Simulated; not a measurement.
**What moves the pressure of Lu?**

```yaml
crystal:
  lattice:
    - [3.50990, 0.00000, 0.00000]
    - [-1.75495, 3.03966, 0.00000]
    - [0.00000, 0.00000, 5.56660]
  atoms:
    - { symbol: Lu, position: [0.33333, 0.66667, 0.25000] }
    - { symbol: Lu, position: [0.66667, 0.33333, 0.75000] }
```

Atom numbers follow the list: Lu1, Lu2.

The cell is COD entry 1538083, as deposited and not checked against the literature; nothing was relaxed.

Computed with an electronic-structure code, DFT, PBE, all-electron LAPW, scalar-relativistic.

The runs use a Γ-centred 13×13×8 k mesh, Fermi–Dirac smearing of 0.03 eV, basis error target 0.5 meV/atom, no spin polarisation.

Spin–orbit coupling is off unless a change turns it on.

In this reference run the pressure is -0.9 GPa (positive in compression). Each change below is made alone, on the same k mesh, with fractional coordinates held unless an atom is moved; x, y and z are the Cartesian axes.

**Question.** Order the changes by the shift of the pressure, most negative first.
A. volume scaled by 1.025
B. volume scaled by 0.975
C. no relativity
D. functional pbesol
E. functional lda
F. functional r2scan

**Answer.** E (-5.0 GPa), D (-2.5 GPa), A (-1.0 GPa), F (-0.1 GPa), B (+1.1 GPa), C (+3.4 GPa).

Timing: 7 timed runs behind this (inputs of 2 atoms) took 40 to 53 s of wall time each (median 47 s), on one thread of Arm Neoverse V2 (where recorded). Launch command: `dft run input.yaml --threads 1 --pin off --max-ram 2048MiB --backend cpu --events-out ev --progress --plain --runs-dir out`. Some hosts were shared with other jobs. The program was a development build.
